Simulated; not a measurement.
# CrAu4

Method: PBE, scalar-relativistic; collinear spin; PAW, 420 eV, 8×8×4 k-mesh, Gaussian smearing of 0.05 eV; PAW files: the program's generated set soft_2.

```yaml
crystal:
  lattice:
    - [0.00000, 6.49227, 0.00000]
    - [6.49227, 0.00000, 0.00000]
    - [6.49227, 6.49227, -4.12086]
  atoms:
    - { symbol: Au, position: [0.39677, 0.20337, 0.00000] }
    - { symbol: Au, position: [0.60323, 0.79663, 0.50000] }
    - { symbol: Au, position: [0.79663, 0.39677, 0.50000] }
    - { symbol: Au, position: [0.20337, 0.60323, 0.00000] }
    - { symbol: Cr, position: [0.00000, 0.00000, 0.00000] }
    - { symbol: Au, position: [0.39677, 0.20337, 0.50000] }
    - { symbol: Au, position: [0.60323, 0.79663, 0.00000] }
    - { symbol: Au, position: [0.79663, 0.39677, 0.00000] }
    - { symbol: Au, position: [0.20337, 0.60323, 0.50000] }
    - { symbol: Cr, position: [0.00000, 0.00000, 0.50000] }
```

The chain of runs began from a structure of the Materials Project database, expanded in volume; all values here are this work's own. Such entries can be computed or ordered models and not known phases.

Magnetic state: antiferromagnetic, site spin moments Cr 3.59, -3.59 μB.

The cell above was scaled in volume, and shape and atoms were relaxed at each volume within its symmetry. Energies are counted from the cell above.

Cell and atoms are those of this level's equilibrium.

```json
{"V (Å³/atom)": "16.414", "ΔE (meV/atom)": "24.64", "P from the stress (GPa)": "8.80"}
{"V (Å³/atom)": "16.674", "ΔE (meV/atom)": "12.58", "P from the stress (GPa)": "6.07"}
{"V (Å³/atom)": "17.022", "ΔE (meV/atom)": "3.00", "P from the stress (GPa)": "2.83"}
{"V (Å³/atom)": "17.369", "ΔE (meV/atom)": "0.00", "P from the stress (GPa)": "0.00"}
{"V (Å³/atom)": "17.717", "ΔE (meV/atom)": "2.75", "P from the stress (GPa)": "-2.47"}
{"V (Å³/atom)": "18.064", "ΔE (meV/atom)": "10.52", "P from the stress (GPa)": "-4.63"}
{"V (Å³/atom)": "18.585", "ΔE (meV/atom)": "30.03", "P from the stress (GPa)": "-7.31"}
{"V (Å³/atom)": "19.106", "ΔE (meV/atom)": "57.45", "P from the stress (GPa)": "-9.49"}
```

Task: Do the energies and the pressures agree? Compare −ΔE/ΔV between neighbouring points (1 meV/Å³ = 0.1602 GPa) with the mean of their pressures.

Result: 
```json
{"interval (Å³/atom)": "16.41 to 16.67", "−ΔE/ΔV (GPa)": "7.4", "mean P (GPa)": "7.4"}
{"interval (Å³/atom)": "16.67 to 17.02", "−ΔE/ΔV (GPa)": "4.4", "mean P (GPa)": "4.5"}
{"interval (Å³/atom)": "17.02 to 17.37", "−ΔE/ΔV (GPa)": "1.4", "mean P (GPa)": "1.4"}
{"interval (Å³/atom)": "17.37 to 17.72", "−ΔE/ΔV (GPa)": "-1.3", "mean P (GPa)": "-1.2"}
{"interval (Å³/atom)": "17.72 to 18.06", "−ΔE/ΔV (GPa)": "-3.6", "mean P (GPa)": "-3.6"}
{"interval (Å³/atom)": "18.06 to 18.59", "−ΔE/ΔV (GPa)": "-6.0", "mean P (GPa)": "-6.0"}
{"interval (Å³/atom)": "18.59 to 19.11", "−ΔE/ΔV (GPa)": "-8.4", "mean P (GPa)": "-8.4"}
```
They differ by 0.04 GPa at most.

Task: What do the two routes give for V0, B0 and B0′?

Result: A third-order Birch–Murnaghan fit of the energies: V0 = 17.37 Å³/atom, B0 = 132 GPa, B0′ = 6.0. A polynomial of P in ln V, with B = −dP/d ln V at P = 0: V0 = 17.37 Å³/atom, B0 = 132 GPa, B0′ = 5.9.

The largest spin moment goes from 3.48 to 3.76 μB along the curve.

B0·V0 = 132.1 GPa × 17.37 Å³ = 14.32 eV/atom sets the scale: near the minimum ΔE ≈ ½ B0 V0 x², with x = V/V0 − 1, and a pressure of 1.3 GPa squeezes the volume by about 1 %. At the ends of the curve: x = −5.5 % predicts 21.6 meV/atom and the run gives 24.6; x = +10.0 % predicts 71.7 meV/atom and the run gives 57.4. The lopsidedness is anharmonic: atoms resist being pushed together more than being pulled apart.

The site moments grow with the volume, as the open shell mixes less with its neighbours.

The moments change along the equation of state, so B0 holds a magnetic softening and is less sure. Scalar-relativistic only: spin–orbit splittings of the heavy atoms' levels are missing. The run wasn't fully tested for a lower electronic state. Site moments are of spin, integrated over atomic spheres. The run is a metal.

Timing: 8 of the runs behind this (inputs of 10 atoms) took 81 s to 3.3 min of wall time each (median 1.9 min), on 4 threads of Arm Neoverse V2. Launch command: `dft run input.yaml --threads 4 --pin off --max-ram 7168MiB --backend cpu --events-out ev --progress --plain --runs-dir out`. The hosts were shared, and the program was a development build.
